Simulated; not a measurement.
## Calculated ¹⁸¹Ta nuclear quadrupole resonance for TaNO

Cell: a COD entry, ions relaxed with PBE at fixed cell.

Space group P2_1/c (No. 14); a = 4.9900, b = 5.0500, c = 5.2000 Å, β = 99.80°.

| site | Wyckoff | site symmetry | x | y | z |
| --- | --- | --- | --- | --- | --- |
| Ta | 4e | 1 | 0.2938 | 0.0457 | 0.2159 |
| N | 4e | 1 | 0.4429 | 0.7559 | 0.4798 |
| O | 4e | 1 | 0.0621 | 0.3258 | 0.3467 |

One atom of each set is listed.

The numbers come from a DFT calculation (PBE, plane waves and PAW (field gradients read without the response of the frozen cores, which leaves them typically 4 to 6 % off), scalar-relativistic, 420 eV cutoff, Γ-centred 4×4×4 k-points, Fermi–Dirac smearing 0.02 eV).

¹⁸¹Ta: I = 7/2, Q = 3170 mb (year-2017 value). Static lattice, zero field.

Problem. Predict the zero-field ¹⁸¹Ta lines of each site.

Solution. For I = 7/2 and η = 0 the lines are |C_Q|/14 times 1, 2 and 3; η shifts the lowest up most. At large η the states mix, and weaker lines appear at sums of the main ones; lines under 5 % of the strongest are left out.

```csv
site,atoms,V_zz (10²¹ V/m²),C_Q (MHz),η,line frequencies (MHz)
Ta,4,-12.07,-925,0.77,"120.3, 146.3, 185.7, 266.5"
```

Without spin–orbit coupling the gradients at and beside Ta can be off by some per cent, at some sites by more.

The run behind this (12 atoms in its input) took 53 s (wall time) on one thread of Intel Xeon Platinum 8375C (Ice Lake), with a peak memory of 0.57 GiB. Command: `dft run input.yaml --threads 1 --pin off --max-ram 3072MiB --backend cpu --events-out ev --progress --plain --runs-dir out`. The host was shared with other jobs. The program was a development build.
